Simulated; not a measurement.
## SiRu: relaxation of cell and atoms with PBE

Crystal: SiRu.

```
CELL_PARAMETERS angstrom
2.91612 0.00000 0.00000
0.00000 2.91612 0.00000
0.00000 0.00000 2.91612
ATOMIC_POSITIONS crystal
Ru 0.00000 0.00000 0.00000
Si 0.50000 0.50000 0.50000
```

The cell comes from a database or a generator and needn't be the stable form of this composition.

| Quantity | Value |
| --- | --- |
| Program | unnamed code |
| Task | relaxation of cell and atoms |
| Functional | PBE |
| Potentials or basis | all-electron LAPW, scalar-relativistic |
| Basis error allowed | 0.001 eV/atom |
| k mesh | 9 × 9 × 9 |
| Occupations | fermi-dirac, width 0.05 eV |
| Spin | no spin polarisation |

```yaml
Relaxed_volume: 12.67 Å³/atom
Relaxed_cell: a = 2.937 Å, b = 2.937 Å, c = 2.937 Å, α = 90.00°, β = 90.00°, γ = 90.00°
Space_group_after_relaxing_to_0.05_Å: Pm-3m (No. 221)
Energy_gained_by_relaxing: 4.6 meV/atom
Ionic_steps: 4
Pressure_after_relaxing: 0.0 GPa
```

The path:
| step | energy change (eV) | largest force (eV/Å) | volume (Å³) |
| --- | --- | --- | --- |
| 1 | 0.0000 | 0.0000 | 24.80 |
| 2 | -0.0091 | 0.0000 | 25.41 |
| 3 | -0.0093 | 0.0000 | 25.33 |
| 4 | -0.0093 | 0.0000 | 25.33 |

Final structure:
```yaml
crystal:
  lattice:
    - [2.93685, 0.00000, 0.00000]
    - [0.00000, 2.93685, 0.00000]
    - [0.00000, 0.00000, 2.93685]
  atoms:
    - { symbol: Ru, position: [0.00000, 0.00000, 0.00000] }
    - { symbol: Si, position: [0.50000, 0.50000, 0.50000] }
```

It took 17 s on 1 thread of Arm Neoverse V2 (shared host), peak memory 0.29 GiB.
